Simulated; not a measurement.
TiNi: the effect of functional

The system is TiNi.

```xyz
2
Lattice="2.9477 0.0000 0.0000 0.0000 2.9477 0.0000 0.0000 0.0000 2.9477" Properties=species:S:1:pos:R:3 pbc="T T T"
Ni    0.0000    0.0000    0.0000
Ti    1.4738    1.4738    1.4738
```

The cell comes from a database or a generator and needn't be the stable form of this composition.

The cell isn't the ideal one: volume scaled by 0.96.

Alike in all runs:

* Program: an electronic-structure code
* Task: single point
* Potentials or basis: built-in PAW
* k mesh: 9 × 9 × 9
* Occupations: fermi-dirac, width 0.05 eV
* Spin: collinear spin, ferromagnetic start
* Starting moments: [1.0, 1.0] μB

| functional | cutoff | pressure (GPa) | moment (μB) |
| --- | --- | --- | --- |
| LDA | 420 eV (not typed: the program's choice for these potentials) | -1.9 | 0.00 |
| PBEsol | 420 eV (not typed: the program's choice for these potentials) | 4.2 | 0.00 |
| r2SCAN | 500 eV (not typed: the program's choice for these potentials) | ? | ? |

Q: What does the run with functional r2SCAN give?

A: Pressure 8.0 GPa; moment 0.47 μB.

Caveats: the PAW data sets come from PBE, with cores solved anew for the run's functional, which leaves a small shift of forces and pressure; the starting moments weren't kept (some runs); the magnetic or orbital state may not be the lowest (some runs).

Wall time of the runs with 2 atoms in the input: LDA single point, 2.1 s; PBEsol single point, 2.8 s; r2SCAN single point, 9.4 s. They ran on 2 threads of Arm Neoverse V1. Launch command: `dft run input.yaml --threads 2 --pin off --max-ram 5632MiB --backend cpu --events-out ev --progress --plain --runs-dir out`. Each time covers all that its run computed. The hosts were shared, and the program was a development build.
